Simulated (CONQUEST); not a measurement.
A run of CONQUEST 1.3 is set up as follows.

The input Conquest_input:

```
IO.Title TaS2
IO.Coordinates coords.dat
IO.FractionalAtomicCoords T
IO.Iprint 2
IO.Iprint_init 1
General.NumberOfSpecies 2
General.PseudopotentialType hamann
AtomMove.TypeOfRun static
AtomMove.FullStress T
Grid.GridCutoff 120
DM.SolutionMethod diagon
Diag.MPMesh T
Diag.GammaCentred T
Diag.MPMeshX 8
Diag.MPMeshY 5
Diag.MPMeshZ 5
Diag.kT 0.00183747
minE.SCTolerance 1e-6
SC.MaxIters 100
IO.AtomChargeOutput T
%block ChemicalSpeciesLabel
1 180.950 Ta
2 32.070 S
%endblock
```

The input coords.dat:

```
    6.3305825175     0.0000000000     0.0000000000
    0.0000000000    10.9648905611     0.0000000000
    0.0000000000     0.0000000000    11.0737950903
6
  0.4982490000   0.5020610000   0.9978810000 1 T T T
  0.9982490000   0.0020610000   0.9978810000 1 T T T
  0.4991770000   0.8330120000   0.2514640000 2 T T T
  0.9991770000   0.3330120000   0.2514640000 2 T T T
  0.0021670000   0.6623290000   0.7541850000 2 T T T
  0.5021670000   0.1623290000   0.7541850000 2 T T T
```

Potentials or basis: PseudoDojo NC PBE, DZ, grid cutoff 120 Ha.

Launch:

```bash
$ Conquest
```

Q: Estimate the largest force.

A: 2.937 eV/Å.

Q: Predict the band gap on the k mesh.

A: None (metal or under the smearing width).

Q: Predict the Mulliken charges.

A: Ta +0.08; S +0.00, -0.08 e.

Forces in eV/Å, atoms in the order of the input:
```
Ta   0.118 -0.343  0.744
Ta   0.118 -0.343  0.744
S    0.006  0.040  2.180
S    0.006  0.040  2.180
S   -0.122  0.305 -2.919
S   -0.122  0.305 -2.919
```

Caveat: the atomic basis is small; the basis of atomic orbitals isn't converged, which shifts pressures, moduli and gaps. Spin-orbit coupling is left out, which matters for the levels of Ta.

The PBE single point behind this took 43 s of wall time on one thread of Intel Xeon Platinum 8559C (Emerald Rapids). The host was shared, so the time is rough.
